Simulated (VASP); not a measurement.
Write the native input for VASP 6.6.1 that does the following.

* Task: relaxation of cell and atoms
* Functional: PBEsol
* Potentials or basis: VASP PAW PBE potentials, release 64 (Ba_sv, Te)
* Cutoff: 600 eV
* k mesh: 8 × 8 × 8
* Occupations: gaussian, width 0.02 eV
* Spin: no spin polarisation
* Dipole correction: no
* Further INCAR settings: ALGO = Normal; EDIFF = 1e-06; IBRION = 2; EDIFFG = -0.005; NSW = 100; ISIF = 3

The structure of BaTe lies in POSCAR:

```
BaTe
1.0
    0.0000000000      3.5449197700      3.5449197700
    3.5449197700      0.0000000000      3.5449197700
    3.5449197700      3.5449197700      0.0000000000
Ba Te
1 1
Direct
    0.0000000000      0.0000000000      0.0000000000
    0.5000000000      0.5000000000      0.5000000000
```

The cell comes from a database or a generator and needn't be the stable form of this composition.

The input as run:

INCAR

```
SYSTEM = BaTe
PREC = Accurate ; ENCUT = 600
EDIFF = 1E-6 ; ISMEAR = 0
SIGMA = 0.02 ; LREAL = .False.
LASPH = .True. ; NELM = 100
ALGO = Normal ; ISIF = 3
LWAVE = .False. ; LCHARG = .False.
GGA = PS ; IBRION = 2
NSW = 100 ; EDIFFG = -0.005
```

KPOINTS

```
Automatic mesh
0
Gamma
  8 8 8
  0 0 0
```

Potentials or basis: VASP PAW PBE potentials, release 64 (Ba_sv, Te).

Command:

```sh
$ cat potpaw_PBE.64/Ba_sv/POTCAR potpaw_PBE.64/Te/POTCAR > POTCAR
$ mpirun -np 1 vasp_std > vasp.out
```

Results of the run:

The relaxed volume is 42.30 Å³/atom, the relaxed cell is a = 4.928 Å, b = 4.928 Å, c = 4.928 Å, α = 60.00°, β = 60.00°, γ = 60.00° and the space group after relaxing (to 0.05 Å) is Fm-3m (No. 225). The energy gained by relaxing is 10.7 meV/atom, the ionic steps are 3 and the pressure after relaxing is 0.0 GPa. The band gap on the k mesh is 1.40 eV, indirect (least direct gap 1.79 eV).

Caveat: the PAW data sets were made with another functional, which shifts forces and pressure a little; spin-orbit coupling is left out, which moves the levels of the heavy elements.

Run time: 46 s on 1 thread of AMD EPYC 9R45 96-Core Processor (Zen 5), on a shared host, peak memory 0.23 GiB.
